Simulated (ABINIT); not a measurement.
# GaAs (F-43m) in ABINIT: further runs

The runs below take GaAs through band structure, equation of state, with RPBE, revPBE, HCTH407, LDA, LDA-PZ, BP86.

Program: ABINIT 10.8.3 (patched build). These are calculated values, not measurements. Logs are shortened: lines on timing, memory, paths and dates and some standing lists are left out, and cuts for length are marked. The log counts tension as positive stress, the text compression.

**The experiment to reproduce.**

From “Evidence of valence band perturbations in GaAsN/GaAs(001): A combined variable-angle spectroscopic ellipsometry and modulated photoreflectance investigation”, 2008, arxiv:0805.2212, for a bulk crystal of GaAs at 300 K: band gap 1.412 ± 0.01 eV (direct); band gap 1.418 ± 0.005 eV (direct).

How close the calculation comes is told below.

## Step 1: Starting point

Symmetry: F-43m, No. 216, cubic system. Conventional cell: a = 5.654 Å, b = 5.654 Å, c = 5.654 Å, α = 90.00°, β = 90.00°, γ = 90.00°. As (site symmetry -43m) has 4 Ga at 2.45 Å as nearest neighbours. Ga (site symmetry -43m) has 4 As at 2.45 Å as nearest neighbours.

## Step 2: Band structure, RPBE

File run.abi:

```
# Datasets: ground state, then fixed potential
ndtset 2

# Pseudopotentials
pp_dirpath "./"
pseudos "As.GGA_PBE-JTH_sp.xml, Ga.GGA_PBE-JTH.xml"

# Structure
acell 3*1.0
rprim
     0.0000000000     5.3419722954     5.3419722954
     5.3419722954     0.0000000000     5.3419722954
     5.3419722954     5.3419722954     0.0000000000
ntypat 2
znucl 33 31
natom 2
typat 1 2
xred
     0.7500000000     0.7500000000     0.7500000000
     0.0000000000     0.0000000000     0.0000000000

# Plane-wave basis
ecut 17.0
pawecutdg 34.0

# Exchange and correlation
ixc 15

# Bands and occupations
occopt 3
tsmear 0.00183747

# SCF cycle
nstep 100

# Output
iomode 3
prtwf 0
prteig 0
prtebands 0
enunit 1
prtden1 1

# Dataset 1
kptopt1 1
ngkpt1 8 8 8
nshiftk1 1
shiftk1 0.0 0.0 0.0
nband1 13
tolvrs1 1.0e-9

# Dataset 2: bands along G-X-W-K-G-L-U-W-L-K
iscf2 -2
getden2 1
nband2 17
nbdbuf2 2
tolwfr2 1.0e-12
kptopt2 -9
ndivsm2 5
prteig2 1
prtvol2 -3
kptbounds2
     0.0000000000     0.0000000000     0.0000000000
     0.5000000000     0.0000000000     0.5000000000
     0.5000000000     0.2500000000     0.7500000000
     0.3750000000     0.3750000000     0.7500000000
     0.0000000000     0.0000000000     0.0000000000
     0.5000000000     0.5000000000     0.5000000000
     0.6250000000     0.2500000000     0.6250000000
     0.5000000000     0.2500000000     0.7500000000
     0.5000000000     0.5000000000     0.5000000000
     0.3750000000     0.3750000000     0.7500000000
```

Potentials or basis: JTH PAW PBE v2.0 sp.

On the command line:

```console
> abinit run.abi > log 2>&1
```

run.abo:

```text
.Version 10.8.3 of ABINIT
 DATASET    1 : space group F-4 3 m (#216); Bravais cF (face-center cubic)
================================================================================
 Values of the parameters that define the memory need for DATASET  1.
     intxc =       0    ionmov =       0      iscf =      17    lmnmax =      18
     lnmax =       6     mgfft =      30  mpssoang =       3    mqgrid =    3001
     natom =       2  nloc_mem =       2    nspden =       1   nspinor =       1
    nsppol =       1      nsym =      24    n1xccc =       1    ntypat =       2
    occopt =       3   xclevel =       2
       mpw =        1036          nfft =       27000          nkpt =          29
 PAW method is used; the additional fine FFT grid is defined by:
   mgfftf=        40    nfftf =     64000
================================================================================
================================================================================

 DATASET    2 : space group F-4 3 m (#216); Bravais cF (face-center cubic)
================================================================================
 Values of the parameters that define the memory need for DATASET  2.
     intxc =       0    ionmov =       0      iscf =      -2    lmnmax =      18
     lnmax =       6     mgfft =      30  mpssoang =       3    mqgrid =    3001
     natom =       2  nloc_mem =       2    nspden =       1   nspinor =       1
    nsppol =       1      nsym =      24    n1xccc =       1    ntypat =       2
    occopt =       3   xclevel =       2
       mpw =        1036          nfft =       27000          nkpt =          87
 PAW method is used; the additional fine FFT grid is defined by:
   mgfftf=        40    nfftf =     64000
================================================================================
================================================================================

--------------------------------------------------------------------------------
------------- Echo of variables that govern the present computation ------------
--------------------------------------------------------------------------------
 -outvars: echo values of preprocessed input variables --------
            acell      1.0000000000E+00  1.0000000000E+00  1.0000000000E+00 Bohr
              amu      7.49215900E+01  6.97230000E+01
             ecut      1.70000000E+01 Hartree
           enunit           1
           getden1          0
           getden2          1
             iscf1         17
             iscf2         -2
              ixc          15
           jdtset        1    2
           kptopt1          1
           kptopt2         -9
         kptrlatt        8    0    0      0    8    0      0    0    8
          kptrlen1     6.04375174E+01
          kptrlen2     3.00000000E+01
            natom           2
            nband1         13
            nband2         17
           nbdbuf1          0
           nbdbuf2          2
           ndtset           2
           ndivsm1          0
           ndivsm2          5
            ngfft          30      30      30
          ngfftdg          40      40      40
             nkpt1         29
             nkpt2         87
            nstep         100
             nsym          24
           ntypat           2
           occopt           3
        pawecutdg      3.40000000E+01 Hartree
         pawxcdev           0
        prtebands           0
           prteig1          0
           prteig2          1
           prtvol1          0
           prtvol2         -3
            prtwf           0
            rprim      0.0000000000E+00  5.3419722954E+00  5.3419722954E+00
                       5.3419722954E+00  0.0000000000E+00  5.3419722954E+00
                       5.3419722954E+00  5.3419722954E+00  0.0000000000E+00
           shiftk1     0.00000000E+00  0.00000000E+00  0.00000000E+00
           shiftk2     5.00000000E-01  5.00000000E-01  5.00000000E-01
          spgroup         216
           tolvrs1     1.00000000E-09
           tolvrs2     0.00000000E+00
           tolwfr1     0.00000000E+00
           tolwfr2     1.00000000E-12
           tsmear      1.83747000E-03 Hartree
            typat      1  2
           useylm           1
[... 239 lines left out ...]

 Fine grid specifications (used for densities):

 getcut: wavevector=  0.0000  0.0000  0.0000  ngfft=  40  40  40
         ecut(hartree)=     34.000   => boxcut(ratio)=   2.01715
--------------------------------------------------------------------------------

================================================================================
 Non-SCF case, kpt    1 (  0.00000  0.00000  0.00000), residuals and eigenvalues=
  8.59E-13  8.57E-13  7.52E-13  4.56E-13  4.26E-13  8.53E-13  7.10E-13  1.58E-13
  5.37E-13  3.94E-13  1.55E-13  3.30E-13  3.19E-13  9.77E-13  4.03E-13  8.72E-13
  2.03E-13
 -4.7555E-01 -4.7555E-01 -4.7555E-01 -4.7275E-01 -4.7275E-01 -3.9873E-01
  6.7525E-02  6.7525E-02  6.7525E-02  9.1456E-02  2.0682E-01  2.0682E-01
  2.0682E-01  3.5746E-01  4.4490E-01  4.4490E-01  5.0032E-01
 Non-SCF case, kpt    2 (  0.03571  0.00000  0.03571), residuals and eigenvalues=
  5.26E-13  5.66E-13  9.97E-13  4.20E-13  5.07E-13  2.17E-13  3.35E-13  7.87E-13
  4.98E-13  3.68E-13  1.50E-13  4.45E-13  5.67E-13  3.83E-13  4.42E-13  6.44E-10
  9.48E-08
[... 584 lines left out ...]
 Non-SCF case, kpt   86 (  0.38889  0.38889  0.72222), residuals and eigenvalues=
  7.21E-13  9.27E-13  5.04E-13  6.30E-13  4.36E-13  4.60E-13  1.82E-13  2.28E-13
  8.20E-13  3.35E-13  9.72E-13  2.64E-13  3.50E-13  3.95E-13  5.09E-13  7.21E-10
  5.17E-09
 -4.7907E-01 -4.7434E-01 -4.7407E-01 -4.7316E-01 -4.7251E-01 -3.1044E-01
 -1.7253E-01 -7.4250E-02 -1.1221E-02  1.4682E-01  2.5891E-01  3.4693E-01
  3.5302E-01  3.9000E-01  4.5494E-01  5.9705E-01  6.2865E-01
 Non-SCF case, kpt   87 (  0.37500  0.37500  0.75000), residuals and eigenvalues=
  3.14E-13  6.99E-13  3.65E-13  4.20E-13  6.46E-13  1.56E-13  9.30E-13  2.08E-13
  2.14E-13  7.27E-13  4.59E-13  2.64E-13  1.78E-13  1.36E-13  3.92E-13  3.18E-09
  6.87E-07
 -4.7916E-01 -4.7426E-01 -4.7400E-01 -4.7323E-01 -4.7247E-01 -3.0835E-01
 -1.7468E-01 -7.3046E-02 -1.5021E-02  1.4316E-01  2.4121E-01  3.6493E-01
  3.6737E-01  3.9180E-01  4.6258E-01  6.0007E-01  6.5046E-01

--- !ResultsGS
iteration_state: {dtset: 2, }
comment   : Summary of ground state results
lattice_vectors:
- [  0.0000000,   5.3419723,   5.3419723, ]
- [  5.3419723,   0.0000000,   5.3419723, ]
- [  5.3419723,   5.3419723,   0.0000000, ]
lattice_lengths: [   7.55469,    7.55469,    7.55469, ]
lattice_angles: [ 60.000,  60.000,  60.000, ] # degrees, (23, 13, 12)
lattice_volume:   3.0488418E+02
convergence: {deltae:  0.000E+00, res2:  0.000E+00, residm:  9.985E-13, diffor:  0.000E+00, }
etotal    :  -8.54316979E+01
entropy   :   0.00000000E+00
fermie    :   8.05580103E-02
cartesian_stress_tensor: null
pressure_GPa: null
xred      :
- [  7.5000E-01,   7.5000E-01,   7.5000E-01, As]
- [  0.0000E+00,   0.0000E+00,   0.0000E+00, Ga]
cartesian_forces: null
force_length_stats: {min: null, max: null, mean: null, }
...

 Integrated electronic density in atomic spheres:
 ------------------------------------------------
 Atom  Sphere_radius  Integrated_density
    1        2.10392          2.76565098
    2        2.10359         11.06834498

================================================================================

 ----iterations are completed or convergence reached----

 Mean square residual over all n,k,spin=   50.249E-14; max=  99.853E-14
 reduced coordinates (array xred) for    2 atoms
       0.750000000000      0.750000000000      0.750000000000
       0.000000000000      0.000000000000      0.000000000000

 cartesian coordinates (angstrom) at end:
    1      4.24027499712465     4.24027499712465     4.24027499712465
    2      0.00000000000000     0.00000000000000     0.00000000000000
 length scales=  1.000000000000  1.000000000000  1.000000000000 bohr
              =  0.529177210544  0.529177210544  0.529177210544 angstroms
 Eigenvalues (   eV  ) for nkpt=  87  k points:
 kpt#   1, nband= 17, wtk=  1.00000, kpt=  0.0000  0.0000  0.0000 (reduced coord)
 -12.94024  -12.94024  -12.94024  -12.86412  -12.86412  -10.84997    1.83744    1.83744
   1.83744    2.48864    5.62794    5.62794    5.62794    9.72707   12.10629   12.10629
  13.61452
 kpt#   2, nband= 17, wtk=  1.00000, kpt=  0.0357  0.0000  0.0357 (reduced coord)
 -12.94220  -12.93977  -12.93977  -12.86439  -12.86397  -10.82986    1.43800    1.77017
   1.77017    2.88405    5.55781    5.72101    5.72101    9.84495   11.74301   12.12781
  13.65839
 kpt#   3, nband= 17, wtk=  1.00000, kpt=  0.0714  0.0000  0.0714 (reduced coord)
 -12.94768  -12.93809  -12.93809  -12.86511  -12.86352  -10.76983    0.83061    1.58725
   1.58725    3.47213    5.37315    5.98109    5.98109   10.16911   11.06726   12.19235
  13.79015
 kpt#   4, nband= 17, wtk=  1.00000, kpt=  0.1071  0.0000  0.1071 (reduced coord)
 -12.95609  -12.93526  -12.93526  -12.86628  -12.86268  -10.67087    0.20697    1.32927
   1.32927    4.03117    5.13602    6.36691    6.36691   10.30361   10.73462   12.29989
  14.01029
 kpt#   5, nband= 17, wtk=  1.00000, kpt=  0.1429  0.0000  0.1429 (reduced coord)
[... 317 lines left out ...]
  -0.02604    4.24190    7.28079    8.55209    8.89973   11.07582   12.47714   14.66153
  16.36484
 kpt#  85, nband= 17, wtk=  1.00000, kpt=  0.4028  0.4028  0.6944 (reduced coord)
 -13.03299  -12.90983  -12.90295  -12.87293  -12.85851   -8.54358   -4.63503   -1.92863
  -0.17592    4.11789    7.39574    8.91597    9.09941   10.81655   12.36466   15.55900
  16.68090
 kpt#  86, nband= 17, wtk=  1.00000, kpt=  0.3889  0.3889  0.7222 (reduced coord)
 -13.03609  -12.90736  -12.90020  -12.87527  -12.85758   -8.44760   -4.69479   -2.02044
  -0.30534    3.99518    7.04534    9.44038    9.60607   10.61237   12.37964   16.24657
  17.10647
 kpt#  87, nband= 17, wtk=  1.00000, kpt=  0.3750  0.3750  0.7500 (reduced coord)
 -13.03858  -12.90525  -12.89828  -12.87736  -12.85648   -8.39053   -4.75325   -1.98768
  -0.40875    3.89551    6.56375    9.93034    9.99663   10.66131   12.58736   16.32870
  17.69980

== END DATASET(S) ==============================================================
================================================================================

 -outvars: echo values of variables after computation  --------
            acell      1.0000000000E+00  1.0000000000E+00  1.0000000000E+00 Bohr
           etotal1    -8.5431697914E+01
            fcart1     1.2601362728E-29  1.2601362728E-29 -3.7804088185E-29
                      -1.2601362728E-29 -1.2601362728E-29  3.7804088185E-29
            rprim      0.0000000000E+00  5.3419722954E+00  5.3419722954E+00
                       5.3419722954E+00  0.0000000000E+00  5.3419722954E+00
                       5.3419722954E+00  5.3419722954E+00  0.0000000000E+00
           strten1    -1.8217604377E-04 -1.8217604377E-04 -1.8217604377E-04
                       0.0000000000E+00  0.0000000000E+00  0.0000000000E+00
           xangst      4.2402749971E+00  4.2402749971E+00  4.2402749971E+00
                       0.0000000000E+00  0.0000000000E+00  0.0000000000E+00
             xred      7.5000000000E-01  7.5000000000E-01  7.5000000000E-01
                       0.0000000000E+00  0.0000000000E+00  0.0000000000E+00
 Calculation completed.
```

Wall time 38 s (1 thread of Arm Neoverse V1, shared host); peak memory 0.13 GiB.

Results:

```
Free energy                                           : -2324.7149 eV
Pressure                                              : 5.4 GPa
Band gap on the k mesh                                : 0.65 eV, direct
Band gap along the path                               : 0.65 eV, direct
Valence electrons inside the program's atomic spheres : As 2.77; Ga 11.07
```

Levels at the corners of the path, in eV from the valence-band top:
| point | band 7 | band 8 | band 9 | band 10 | band 11 | band 12 |
| --- | --- | --- | --- | --- | --- | --- |
| Γ | 0.00 | 0.00 | 0.00 | 0.65 | 3.79 | 3.79 |
| X | -6.78 | -2.66 | -2.66 | 1.57 | 1.74 | 10.29 |
| W | -6.59 | -3.50 | -3.31 | 4.68 | 4.82 | 5.52 |
| K | -6.59 | -3.83 | -2.25 | 2.06 | 4.73 | 8.09 |
| Γ | 0.00 | 0.00 | 0.00 | 0.65 | 3.79 | 3.79 |
| L | -6.59 | -1.14 | -1.14 | 1.10 | 4.70 | 4.70 |
| U | -6.59 | -3.83 | -2.25 | 2.06 | 4.73 | 8.09 |
| W | -6.59 | -3.50 | -3.31 | 4.68 | 4.82 | 5.52 |
| L | -6.59 | -1.14 | -1.14 | 1.10 | 4.70 | 4.70 |
| K | -6.59 | -3.83 | -2.25 | 2.06 | 4.73 | 8.09 |

Caveat: the PAW data sets were made with another functional, which shifts forces and pressure a little; this set keeps more shells in the core, which shifts pressures and gaps.

## Step 3: Band structure, revPBE

Changes to run.abi since step 2:

```diff
@@ -5,10 +5,10 @@
 pp_dirpath "./"
-pseudos "As.GGA_PBE-JTH_sp.xml, Ga.GGA_PBE-JTH.xml"
+pseudos "As.GGA_PBE-JTH.xml, Ga.GGA_PBE-JTH.xml"
 
 # Structure
-acell 3*1.0
+acell 3*1.0 Angstrom
 rprim
-     0.0000000000     5.3419722954     5.3419722954
-     5.3419722954     0.0000000000     5.3419722954
-     5.3419722954     5.3419722954     0.0000000000
+     0.0000000000     2.8268500000     2.8268500000
+     2.8268500000     0.0000000000     2.8268500000
+     2.8268500000     2.8268500000     0.0000000000
 ntypat 2
@@ -26,3 +26,3 @@
 # Exchange and correlation
-ixc 15
+ixc 14
 
@@ -30,3 +30,3 @@
 occopt 3
-tsmear 0.00183747
+tsmear 0.05 eV
 
@@ -40,4 +40,6 @@
 prtebands 0
-enunit 1
 prtden1 1
+prtvha1 1
+prtvclmb1 1
+prtpot1 1
 
@@ -48,3 +50,3 @@
 shiftk1 0.0 0.0 0.0
-nband1 13
+nband1 18
 tolvrs1 1.0e-9
@@ -54,3 +56,3 @@
 getden2 1
-nband2 17
+nband2 22
 nbdbuf2 2
@@ -60,3 +62,2 @@
 prteig2 1
-prtvol2 -3
 kptbounds2
```

Potentials or basis: JTH PAW PBE v2.0.

On the command line:

```console
> abinit run.abi > log 2>&1
```

Run time: 63 s. Hardware: 1 thread of Arm Neoverse V1, shared host; peak memory 0.13 GiB.

It converged, with:

```yaml
Free_energy: -5247.9924 eV
Pressure: 4.6 GPa
Band_gap_on_the_k_mesh: 0.60 eV, direct
Band_gap_along_the_path: 0.60 eV, direct
Valence_electrons_inside_the_program's_atomic_spheres: As 12.73; Ga 11.07
```

Levels at the corners of the path, in eV from the valence-band top:
```csv
point,band 12,band 13,band 14,band 15,band 16,band 17
Γ,0.00,0.00,0.00,0.60,3.76,3.76
X,-6.78,-2.67,-2.67,1.54,1.72,10.21
W,-6.59,-3.51,-3.32,4.65,4.78,5.46
K,-6.59,-3.83,-2.25,2.03,4.68,8.01
Γ,0.00,0.00,0.00,0.60,3.76,3.76
L,-6.60,-1.14,-1.14,1.07,4.67,4.67
U,-6.59,-3.83,-2.25,2.03,4.68,8.01
W,-6.59,-3.51,-3.32,4.65,4.78,5.46
L,-6.60,-1.14,-1.14,1.07,4.67,4.67
K,-6.59,-3.83,-2.25,2.03,4.68,8.01
```

Caveat: the PAW data sets were made with another functional, which shifts forces and pressure a little.

## Step 4: Equation of state, HCTH407

File run.abi:

```
# Datasets: one volume each
ndtset 7
getwfk -1
scalecart1 3*0.9795861087
scalecart2 3*0.9864848297
scalecart3 3*0.9932883884
scalecart4 3*1.0000000000
scalecart5 3*1.0066227096
scalecart6 3*1.0131594038
scalecart7 3*1.0196128224

# Pseudopotentials
pp_dirpath "./"
pseudos "As.GGA_PBE-JTH_sp.xml, Ga.GGA_PBE-JTH.xml"

# Structure
acell 3*1.0 Angstrom
rprim
     0.0000000000     2.8268500000     2.8268500000
     2.8268500000     0.0000000000     2.8268500000
     2.8268500000     2.8268500000     0.0000000000
ntypat 2
znucl 33 31
natom 2
typat 1 2
xred
     0.7500000000     0.7500000000     0.7500000000
     0.0000000000     0.0000000000     0.0000000000

# Plane-wave basis
ecut 17.0
pawecutdg 34.0

# k points
kptopt 1
ngkpt 8 8 8
nshiftk 1
shiftk 0.0 0.0 0.0

# Exchange and correlation
ixc 27

# Bands and occupations
nband 13
occopt 3
tsmear 0.00183747

# SCF cycle
nstep 100
tolvrs 1.0e-9

# Output
iomode 3
prtwf 1
prtden 0
prteig 0
prtebands 0
enunit 1
```

Potentials or basis: JTH PAW PBE v2.0 sp.

On the command line:

```console
> abinit run.abi > log 2>&1
```

Run time: 2 min. Hardware: 1 thread of Arm Neoverse V1, shared host; peak memory 0.14 GiB.

It converged, with:

```yaml
Equilibrium_volume: "24.21 Å³/atom (rough: see the caveat)"
Bulk_modulus: 51 GPa (rough)
```

Energy against volume, from the lowest point:
```
volume (Å³/atom)  energy (meV/atom)
          21.234              78.21
          21.686              53.71
          22.138              34.31
          22.590              19.92
          23.041               9.66
          23.493               3.33
          23.945               0.00
```

Caveat: pressures at fixed basis lie under the slope of the energies; the minimum lies near or beyond the end of the volumes run; the PAW data sets were made with another functional, which shifts forces and pressure a little; this set keeps more shells in the core, which shifts pressures and gaps.

(Part 1 of 2 ends here.)
